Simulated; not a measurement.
# BeBr2: do energies and stresses tell the same story?

All numbers below come from an electronic-structure code, DFT PBE+D3(BJ), scalar-relativistic, plane waves, PAW.

Settings: cutoff 420 eV, Γ-centred mesh 6×6×6 on the computed 6-atom cell, Gaussian smearing of 0.02 eV; no spin polarisation.

Relaxed cell: Ibam, a = 5.527 Å, b = 10.441 Å, c = 5.501 Å, α = 90.00°, β = 90.00°, γ = 90.00°, 6 atoms in the primitive cell. Whether it is the stable form of this composition wasn't checked.

Energies at zero smearing and pressures from the stress tensor, at volumes with shape and atoms relaxed:
```
V (Å³/atom) E − E(first) (meV/atom) P (GPa)
     23.278                     0.00    1.911
     24.071                    -7.73    1.241
     24.865                   -12.50    0.718
     25.659                   -14.98    0.316
     26.452                   -15.70    0.016
     27.246                   -15.07   -0.243
     28.039                   -13.47   -0.412
     29.097                   -10.24   -0.571
```

Problem. Check P = −dE/dV between neighbouring volumes, and get the bulk modulus from the pressures alone.

Solution. With 1 eV/Å³ = 160.2 GPa:
```json
{"middle V (Å³/atom)": "23.675", "−ΔE/ΔV (GPa)": "1.560", "mean P (GPa)": "1.576"}
{"middle V (Å³/atom)": "24.468", "−ΔE/ΔV (GPa)": "0.964", "mean P (GPa)": "0.980"}
{"middle V (Å³/atom)": "25.262", "−ΔE/ΔV (GPa)": "0.500", "mean P (GPa)": "0.517"}
{"middle V (Å³/atom)": "26.055", "−ΔE/ΔV (GPa)": "0.145", "mean P (GPa)": "0.166"}
{"middle V (Å³/atom)": "26.849", "−ΔE/ΔV (GPa)": "-0.125", "mean P (GPa)": "-0.113"}
{"middle V (Å³/atom)": "27.642", "−ΔE/ΔV (GPa)": "-0.324", "mean P (GPa)": "-0.327"}
{"middle V (Å³/atom)": "28.568", "−ΔE/ΔV (GPa)": "-0.489", "mean P (GPa)": "-0.491"}
```

The two differ by 0.021 GPa at most. The mean of two end pressures misses the average over a step by about ΔV² P″/12, up to 0.015 GPa here; with that taken off 0.013 GPa remains. Around V = 26.452 Å³/atom, the two neighbours give B = −V ΔP/ΔV = 26.452 × 0.559 / 1.587 = 9.3 GPa, against B0 = 8.9 GPa from the Birch–Murnaghan fit of the energies.

Wall-clock times with 6 atoms in the input, where recorded: PBE+D3(BJ) fixed-volume relaxation (7 runs), 33 to 42 s each; PBE+D3(BJ) cell relaxation, 57 s; PBE+D3(BJ) single point, 1.7 min. They ran on one thread of Arm Neoverse V1. Launch command: `dft run input.yaml --threads 1 --pin off --max-ram 2560MiB --backend cpu --events-out ev --progress --plain --runs-dir out`. The times give a sense of scale, and aren't a controlled comparison. The hosts were shared with other jobs. The program was a development build.
